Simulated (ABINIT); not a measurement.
# Ti2Co (Fd-3m) in ABINIT: notebook

Runs on Ti2Co. Level: PBE. Tasks: single point.

Program: ABINIT 10.8.3 (patched build). These are calculated values, not measurements. Logs are shortened: lines on timing, memory, paths and dates and some standing lists are left out, and cuts for length are marked. The log counts tension as positive stress, the text compression.

### Step 1. Starting point

Symmetry: Fd-3m, No. 227, cubic system. The conventional cell has a = 6.730 Å, b = 6.730 Å, c = 6.730 Å, α = 90.00°, β = 90.00°, γ = 90.00°. Around Co (site symmetry -43m) lie 12 Ti at 2.79 Å and 4 Co at 2.91 Å. Ti (site symmetry -3m) is surrounded by 6 Ti at 2.38 Å.

### Step 2. Single point, PBE, collinear spin, ferromagnetic start

run.abi

```
# Pseudopotentials
pp_dirpath "./"
pseudos "Co_ONCV_PBE-1.2.upf, Ti_ONCV_PBE-1.2.upf"

# Structure
acell 3*1.0 Angstrom
rprim
     0.0000000000     3.3650000000     3.3650000000
     3.3650000000     0.0000000000     3.3650000000
     3.3650000000     3.3650000000     0.0000000000
ntypat 2
znucl 27 22
natom 6
typat 1 1 2 2 2 2
xred
     0.7500000000     0.7500000000     0.7500000000
     0.5000000000     0.5000000000     0.5000000000
     0.1250000000     0.6250000000     0.1250000000
     0.1250000000     0.1250000000     0.6250000000
     0.6250000000     0.1250000000     0.1250000000
     0.1250000000     0.1250000000     0.1250000000

# Plane-wave basis
ecut 816.341587 eV

# k points
kptopt 1
ngkpt 5 5 5
nshiftk 1
shiftk 0.0 0.0 0.0

# Exchange and correlation
ixc 11

# Bands and occupations
nband 52
occopt 3
tsmear 0.05 eV

# Spin
nsppol 2
spinat
     0.0000000000     0.0000000000     2.0000000000
     0.0000000000     0.0000000000     2.0000000000
     0.0000000000     0.0000000000     1.0000000000
     0.0000000000     0.0000000000     1.0000000000
     0.0000000000     0.0000000000     1.0000000000
     0.0000000000     0.0000000000     1.0000000000

# SCF cycle
nstep 100
tolvrs 1.0e-10

# Output
iomode 3
prtwf 0
prteig 0
prtebands 0
enunit 2
prtden 1
prtvha 1
prtvclmb 1
prtpot 1
```

Potentials or basis: SG15 NC PBE v1.2.

Launch:

```
$ mpirun --bind-to none -np 4 abinit run.abi > log 2>&1
```

run.abo:

```text
.Version 10.8.3 of ABINIT
 Symmetries : space group Fd -3 m (#227); Bravais cF (face-center cubic)
================================================================================
 Values of the parameters that define the memory need of the present run
     intxc =       0    ionmov =       0      iscf =       7    lmnmax =       6
     lnmax =       6     mgfft =      48  mpssoang =       3    mqgrid =    3001
     natom =       6  nloc_mem =       1    nspden =       2   nspinor =       1
    nsppol =       2      nsym =      48    n1xccc =       0    ntypat =       2
    occopt =       3   xclevel =       2
       mpw =        4052          nfft =      110592          nkpt =          10
================================================================================
================================================================================

--------------------------------------------------------------------------------
------------- Echo of variables that govern the present computation ------------
--------------------------------------------------------------------------------
 -outvars: echo values of preprocessed input variables --------
            acell      1.8897261259E+00  1.8897261259E+00  1.8897261259E+00 Bohr
              amu      5.89332000E+01  4.78800000E+01
             ecut      3.00000000E+01 Hartree
           enunit           2
              ixc          11
         kptrlatt        5    0    0      0    5    0      0    0    5
          kptrlen      4.49644140E+01
            natom           6
            nband          52
            ngfft          48      48      48
             nkpt          10
           nspden           2
           nsppol           2
            nstep         100
             nsym          48
           ntypat           2
           occopt           3
        prtebands           0
           prteig           0
           prtpot           1
         prtvclmb           1
           prtvha           1
            prtwf           0
            rprim      0.0000000000E+00  3.3650000000E+00  3.3650000000E+00
                       3.3650000000E+00  0.0000000000E+00  3.3650000000E+00
                       3.3650000000E+00  3.3650000000E+00  0.0000000000E+00
          spgroup         227
           spinat      0.0000000000E+00  0.0000000000E+00  2.0000000000E+00
                       0.0000000000E+00  0.0000000000E+00  2.0000000000E+00
                       0.0000000000E+00  0.0000000000E+00  1.0000000000E+00
                       0.0000000000E+00  0.0000000000E+00  1.0000000000E+00
                       0.0000000000E+00  0.0000000000E+00  1.0000000000E+00
                       0.0000000000E+00  0.0000000000E+00  1.0000000000E+00
           tolvrs      1.00000000E-10
           tsmear      1.83746611E-03 Hartree
            typat      1  1  2  2  2  2
           xangst      5.0475000000E+00  5.0475000000E+00  5.0475000000E+00
                       3.3650000000E+00  3.3650000000E+00  3.3650000000E+00
                       2.5237500000E+00  8.4125000000E-01  2.5237500000E+00
                       2.5237500000E+00  2.5237500000E+00  8.4125000000E-01
                       8.4125000000E-01  2.5237500000E+00  2.5237500000E+00
                       8.4125000000E-01  8.4125000000E-01  8.4125000000E-01
            xcart      9.5383926205E+00  9.5383926205E+00  9.5383926205E+00
                       6.3589284137E+00  6.3589284137E+00  6.3589284137E+00
                       4.7691963103E+00  1.5897321034E+00  4.7691963103E+00
                       4.7691963103E+00  4.7691963103E+00  1.5897321034E+00
                       1.5897321034E+00  4.7691963103E+00  4.7691963103E+00
                       1.5897321034E+00  1.5897321034E+00  1.5897321034E+00
             xred      7.5000000000E-01  7.5000000000E-01  7.5000000000E-01
                       5.0000000000E-01  5.0000000000E-01  5.0000000000E-01
                       1.2500000000E-01  6.2500000000E-01  1.2500000000E-01
                       1.2500000000E-01  1.2500000000E-01  6.2500000000E-01
                       6.2500000000E-01  1.2500000000E-01  1.2500000000E-01
                       1.2500000000E-01  1.2500000000E-01  1.2500000000E-01
            znucl       27.00000   22.00000

================================================================================

 chkinp: Checking input parameters for consistency.

[... 175 lines left out ...]
 Fermi (or HOMO) energy (hartree) =   0.33671   Average Vxc (hartree)=  -0.48076
 Magnetization (Bohr magneton)=  1.65108778E+00
 Total spin up =  4.18255439E+01   Total spin down =  4.01744561E+01
 Eigenvalues (hartree) for nkpt=  10  k points, SPIN UP:
 kpt#   1, nband= 52, wtk=  0.00800, kpt=  0.0000  0.0000  0.0000 (reduced coord)
  -3.15148   -3.15134   -1.80325   -1.80325   -1.80325   -1.80268   -1.80268   -1.80268
  -1.73310   -1.70676   -1.70676   -1.70676   -0.92813   -0.87523   -0.87523   -0.87523
  -0.85810   -0.85810   -0.81882   -0.81882   -0.81882   -0.81040   -0.81040   -0.81040
   0.09608    0.17573    0.23457    0.23457    0.23457    0.24990    0.24990    0.24990
   0.26953    0.26953    0.28377    0.28377    0.28377    0.28884    0.28884    0.32849
   0.32849    0.32849    0.32990    0.32990    0.48169    0.48172    0.48182    0.49150
   0.49202    0.49539    0.49868    0.50610
      occupation numbers for kpt#   1
   1.00000    1.00000    1.00000    1.00000    1.00000    1.00000    1.00000    1.00000
   1.00000    1.00000    1.00000    1.00000    1.00000    1.00000    1.00000    1.00000
   1.00000    1.00000    1.00000    1.00000    1.00000    1.00000    1.00000    1.00000
   1.00000    1.00000    1.00000    1.00000    1.00000    1.00000    1.00000    1.00000
   1.00000    1.00000    1.00000    1.00000    1.00000    1.00000    1.00000    0.98874
   0.98874    0.98874    0.97604    0.97604    0.00000    0.00000    0.00000    0.00000
   0.00000    0.00000    0.00000    0.00000
 prteigrs : prtvol=0 or 1, do not print more k-points.

 Eigenvalues (hartree) for nkpt=  10  k points, SPIN DOWN:
 kpt#   1, nband= 52, wtk=  0.00800, kpt=  0.0000  0.0000  0.0000 (reduced coord)
  -3.13070   -3.13056   -1.77660   -1.77660   -1.77660   -1.77601   -1.77601   -1.77601
  -1.73043   -1.70425   -1.70425   -1.70425   -0.92315   -0.87214   -0.87214   -0.87214
  -0.85567   -0.85567   -0.81669   -0.81669   -0.81669   -0.80652   -0.80652   -0.80652
   0.09557    0.17938    0.24430    0.24430    0.24430    0.25334    0.25334    0.25334
   0.28799    0.28799    0.30323    0.30323    0.30780    0.30780    0.30780    0.34487
   0.34487    0.34705    0.34705    0.34705    0.48131    0.48132    0.48132    0.49362
   0.49373    0.49562    0.50133    0.50951
      occupation numbers for kpt#   1
   1.00000    1.00000    1.00000    1.00000    1.00000    1.00000    1.00000    1.00000
   1.00000    1.00000    1.00000    1.00000    1.00000    1.00000    1.00000    1.00000
   1.00000    1.00000    1.00000    1.00000    1.00000    1.00000    1.00000    1.00000
   1.00000    1.00000    1.00000    1.00000    1.00000    1.00000    1.00000    1.00000
   1.00000    1.00000    1.00000    1.00000    1.00000    1.00000    1.00000    0.01165
   0.01165    0.00360    0.00360    0.00360    0.00000    0.00000    0.00000    0.00000
   0.00000    0.00000    0.00000    0.00000
 prteigrs : prtvol=0 or 1, do not print more k-points.

 Fermi (or HOMO) energy (eV) =   9.16246   Average Vxc (eV)= -13.08216
 Eigenvalues (   eV  ) for nkpt=  10  k points, SPIN UP:
 kpt#   1, nband= 52, wtk=  0.00800, kpt=  0.0000  0.0000  0.0000 (reduced coord)
 -85.75620  -85.75232  -49.06881  -49.06881  -49.06881  -49.05333  -49.05333  -49.05333
 -47.16008  -46.44343  -46.44343  -46.44343  -25.25579  -23.81631  -23.81631  -23.81631
 -23.35014  -23.35014  -22.28134  -22.28134  -22.28134  -22.05216  -22.05216  -22.05216
   2.61451    4.78187    6.38302    6.38302    6.38302    6.80004    6.80004    6.80004
   7.33432    7.33432    7.72176    7.72176    7.72176    7.85981    7.85981    8.93871
   8.93871    8.93871    8.97711    8.97711   13.10744   13.10820   13.11102   13.37436
  13.38856   13.48024   13.56980   13.77160
 prteigrs : prtvol=0 or 1, do not print more k-points.

 Eigenvalues (   eV  ) for nkpt=  10  k points, SPIN DOWN:
 kpt#   1, nband= 52, wtk=  0.00800, kpt=  0.0000  0.0000  0.0000 (reduced coord)
 -85.19081  -85.18688  -48.34365  -48.34365  -48.34365  -48.32770  -48.32770  -48.32770
 -47.08744  -46.37507  -46.37507  -46.37507  -25.12009  -23.73207  -23.73207  -23.73207
 -23.28409  -23.28409  -22.22320  -22.22320  -22.22320  -21.94656  -21.94656  -21.94656
   2.60066    4.88107    6.64770    6.64770    6.64770    6.89363    6.89363    6.89363
   7.83653    7.83653    8.25140    8.25140    8.37563    8.37563    8.37563    9.38451
   9.38451    9.44358    9.44358    9.44358   13.09722   13.09726   13.09739   13.43214
  13.43506   13.48643   13.64185   13.86444
 prteigrs : prtvol=0 or 1, do not print more k-points.

--- !EnergyTerms
iteration_state     : {dtset: 1, }
comment             : Components of total free energy in Hartree
kinetic             :  2.05285480379114E+02
hartree             :  1.13427056173012E+02
xc                  : -5.67008479852563E+01
Ewald energy        : -3.72814765608643E+02
psp_core            :  2.61223008108730E+01
local_psp           : -3.02834127951022E+02
non_local_psp       : -1.14141552208985E+02
internal            : -5.01656456390907E+02
'-kT*entropy'       : -2.75200034824663E-03
total_energy        : -5.01659208391255E+02
total_energy_eV     : -1.36508424833875E+04
band_energy         : -5.87433741326665E+01
...

 Cartesian components of stress tensor (hartree/bohr^3)
  sigma(1 1)= -8.04372052E-04  sigma(3 2)=  0.00000000E+00
  sigma(2 2)= -8.04372052E-04  sigma(3 1)=  0.00000000E+00
  sigma(3 3)= -8.04372052E-04  sigma(2 1)=  0.00000000E+00

-Cartesian components of stress tensor (GPa)         [Pressure=  2.3665E+01 GPa]
- sigma(1 1)= -2.36654428E+01  sigma(3 2)=  0.00000000E+00
- sigma(2 2)= -2.36654428E+01  sigma(3 1)=  0.00000000E+00
- sigma(3 3)= -2.36654428E+01  sigma(2 1)=  0.00000000E+00

== END DATASET(S) ==============================================================
================================================================================

 -outvars: echo values of variables after computation  --------
            acell      1.8897261259E+00  1.8897261259E+00  1.8897261259E+00 Bohr
           etotal     -5.0165920839E+02
            fcart      6.6163005580E-31 -4.3790577010E-47 -5.5135837983E-31
                      -1.3232601116E-30  6.6163005580E-31  7.7190173177E-31
                       1.6540751395E-31 -1.6540751395E-31 -5.5135837983E-32
                       1.6540751395E-31 -1.6540751395E-31 -5.5135837983E-32
                       1.6540751395E-31 -1.6540751395E-31 -5.5135837983E-32
                       1.6540751395E-31 -1.6540751395E-31 -5.5135837983E-32
            rprim      0.0000000000E+00  3.3650000000E+00  3.3650000000E+00
                       3.3650000000E+00  0.0000000000E+00  3.3650000000E+00
                       3.3650000000E+00  3.3650000000E+00  0.0000000000E+00
           strten     -8.0437205233E-04 -8.0437205233E-04 -8.0437205233E-04
                       0.0000000000E+00  0.0000000000E+00  0.0000000000E+00
           xangst      5.0475000000E+00  5.0475000000E+00  5.0475000000E+00
                       3.3650000000E+00  3.3650000000E+00  3.3650000000E+00
                       2.5237500000E+00  8.4125000000E-01  2.5237500000E+00
                       2.5237500000E+00  2.5237500000E+00  8.4125000000E-01
                       8.4125000000E-01  2.5237500000E+00  2.5237500000E+00
                       8.4125000000E-01  8.4125000000E-01  8.4125000000E-01
             xred      7.5000000000E-01  7.5000000000E-01  7.5000000000E-01
                       5.0000000000E-01  5.0000000000E-01  5.0000000000E-01
                       1.2500000000E-01  6.2500000000E-01  1.2500000000E-01
                       1.2500000000E-01  1.2500000000E-01  6.2500000000E-01
                       6.2500000000E-01  1.2500000000E-01  1.2500000000E-01
                       1.2500000000E-01  1.2500000000E-01  1.2500000000E-01
 Calculation completed.
```

It took 1.9 min on 4 MPI ranks of Arm Neoverse V2, shared host; peak memory 0.48 GiB.

Results:

```
Free energy                                           : -13650.8425 eV
Pressure                                              : 23.7 GPa
Band gap on the k mesh                                : none (metal or under the smearing width)
Net moment                                            : 1.65 μB per cell
Site moments                                          : Co +0.69; Ti +0.08 μB
Valence electrons inside the program's atomic spheres : Co 15.15; Ti 9.82
```

Levels at points of the mesh, in eV from the Fermi level:
Spin up:
| k point | band 38 | band 39 | band 40 | band 41 | band 42 | band 43 | band 44 | band 45 | band 46 | band 47 |
| --- | --- | --- | --- | --- | --- | --- | --- | --- | --- | --- |
| (0.00, 0.00, 0.00) | -1.30 | -1.30 | -0.22 | -0.22 | -0.22 | -0.19 | -0.19 | 3.94 | 3.95 | 3.95 |
Spin down:
```csv
k point,band 36,band 37,band 38,band 39,band 40,band 41,band 42,band 43,band 44,band 45
"(0.00, 0.00, 0.00)",-0.91,-0.79,-0.79,-0.79,0.22,0.22,0.28,0.28,0.28,3.93
```

Caveat: small starting moments can end in a higher magnetic state in this program.

### Step 3. Single point, PBE, collinear spin, ferromagnetic start

Edit run.abi of step 2 so:

```diff
@@ -2,3 +2,3 @@
 pp_dirpath "./"
-pseudos "Co_ONCV_PBE-1.2.upf, Ti_ONCV_PBE-1.2.upf"
+pseudos "27_Co_17_1.6_2.2_pbe_n_v1.0.psp8, 22_Ti_12_2.0_2.8_pbe_n_v1.0.psp8"
```

Potentials or basis: SPMS NC PBE v1.0.

Launch:

```
$ mpirun --bind-to none -np 4 abinit run.abi > log 2>&1
```

Run time: 1.9 min. Hardware: 4 MPI ranks of Arm Neoverse V2, shared host; peak memory 0.48 GiB.

The run converged. Its results:

| Property | Result |
| --- | --- |
| Free energy | -14089.7786 eV |
| Pressure | 23.7 GPa |
| Band gap on the k mesh | none (metal or under the smearing width) |
| Net moment | 1.58 μB per cell |
| Site moments | Co +0.63; Ti +0.08 μB |
| Valence electrons inside the program's atomic spheres | Co 15.15; Ti 9.82 |

Levels at points of the mesh, in eV from the Fermi level:
Spin up:
| k point | band 39 | band 40 | band 41 | band 42 | band 43 | band 44 | band 45 | band 46 |
| --- | --- | --- | --- | --- | --- | --- | --- | --- |
| (0.00, 0.00, 0.00) | -1.27 | -0.19 | -0.19 | -0.19 | -0.16 | -0.16 | 3.95 | 3.95 |
Spin down:
| k point | band 37 | band 38 | band 39 | band 40 | band 41 | band 42 | band 43 | band 44 |
| --- | --- | --- | --- | --- | --- | --- | --- | --- |
| (0.00, 0.00, 0.00) | -0.80 | -0.80 | -0.80 | 0.22 | 0.22 | 0.27 | 0.27 | 0.27 |

Caveat: small starting moments can end in a higher magnetic state in this program.

### Step 4. Single point, PBE, collinear spin, ferromagnetic start

Edit run.abi of step 3 so:

```diff
@@ -2,3 +2,3 @@
 pp_dirpath "./"
-pseudos "27_Co_17_1.6_2.2_pbe_n_v1.0.psp8, 22_Ti_12_2.0_2.8_pbe_n_v1.0.psp8"
+pseudos "Co.GGA_PBE-JTH.xml, Ti.GGA_PBE-JTH.xml"
 
@@ -23,3 +23,5 @@
 # Plane-wave basis
-ecut 816.341587 eV
+ecut 707.496042 eV
+pawecutdg 48.0
+pawxcdev 0
 
@@ -51,3 +53,3 @@
 nstep 100
-tolvrs 1.0e-10
+tolvrs 1.0e-9
```

Potentials or basis: JTH PAW PBE v2.0.

Launch:

```
$ mpirun --bind-to none -np 4 abinit run.abi > log 2>&1
```

Run time: 2.7 min. Hardware: 4 MPI ranks of Arm Neoverse V2, shared host; peak memory 0.92 GiB.

The run converged. Its results:

```
Free energy            : -14348.2237 eV
Pressure               : 24.3 GPa
Band gap on the k mesh : none (metal or under the smearing width)
Net moment             : 1.49 μB per cell
Site moments           : Co +0.62; Ti +0.08 μB
```

Levels at points of the mesh, in eV from the Fermi level:
Spin up:
```tsv
k point	band 40	band 41	band 42	band 43	band 44	band 45
(0.00, 0.00, 0.00)	-0.17	-0.17	-0.17	-0.14	-0.14	3.97
```
Spin down:
```tsv
k point	band 36	band 37	band 38	band 39	band 40	band 41	band 42	band 43	band 44	band 45
(0.00, 0.00, 0.00)	-0.93	-0.79	-0.79	-0.79	0.20	0.20	0.27	0.27	0.27	3.97
```

Caveat: small starting moments can end in a higher magnetic state in this program; the atomic spheres overlap.

### Step 5. Summary

```csv
potentials or basis,cutoff (eV),fine-grid cutoff,gap on the mesh (eV),pressure (GPa),moment (μB)
SG15 NC PBE v1.2,816,-,none,23.7,1.65
SPMS NC PBE v1.0,816,-,none,23.7,1.58
JTH PAW PBE v2.0,707,1306.15 eV,none,24.3,1.49
```

Alike in all rows: task single point; level PBE; spin collinear, ferromagnetic start; cell as given; k mesh 5 × 5 × 5; smearing fermi-dirac 0.05 eV.

Caveats: small starting moments can end in a higher magnetic state in this program; the atomic spheres overlap (some runs).

Total energies depend on the potentials used, so only differences within one code and one set of settings carry meaning.
